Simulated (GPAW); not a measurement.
A run of GPAW 26.7.0:

run.py

```python
from ase import Atoms
from ase.filters import FrechetCellFilter
from ase.io import write
from ase.optimize import BFGS
from ase.units import GPa
from gpaw import GPAW, PW, setup_paths

setup_paths.insert(0, '.')

atoms = Atoms(['Mo', 'Co', 'Co', 'Co'],
              cell=[[3.5626663367, 0.0, 0.0],
                    [0.0, 3.5626663367, 0.0],
                    [0.0, 0.0, 3.5626663367]],
              scaled_positions=[[0.0, 0.0, 0.0],
                                [0.0, 0.5, 0.5],
                                [0.5, 0.0, 0.5],
                                [0.5, 0.5, 0.0]],
              pbc=True)
atoms.set_initial_magnetic_moments([1.0, 2.0, 2.0, 2.0])

calc = GPAW(mode=PW(600),
            xc='PBEsol',
            kpts={'size': (6, 6, 6), 'gamma': True},
            occupations={'name': 'fermi-dirac', 'width': 0.05},
            nbands=40,
            convergence={'density': 1e-05, 'forces': 0.0001},
            maxiter=150,
            txt='gpaw.txt')
atoms.calc = calc
opt = BFGS(FrechetCellFilter(atoms, scalar_pressure=5 * GPa), trajectory='relax.traj', logfile='-')
done = opt.run(fmax=0.02, steps=60)
calc.write('gs.gpw')
write('result.traj', atoms)
print('Converged:', done)
print('Cell:', atoms.cell.cellpar().round(4))
print('Volume:', round(atoms.get_volume(), 4))
print(atoms.get_scaled_positions().round(5))
```

Potentials or basis: PAW data sets generated in the run's folder for this functional, pw.

Command:

```sh
$ gpaw-setup -f PBEsol Co Mo
$ OMP_NUM_THREADS=1 python run.py
```

Hardware: 1 thread of Intel(R) Xeon(R) 6975P-C (Granite Rapids), with other jobs on the host.

**Question.** How long does it take, and how much memory?

**Answer.** Wall time 2.5 min on 1 thread of Intel(R) Xeon(R) 6975P-C (Granite Rapids), with other jobs on the host, peak memory 0.34 GiB. Counts: scf iterations 65, plane waves 1532, bands 40, k points 20, ion steps 4.
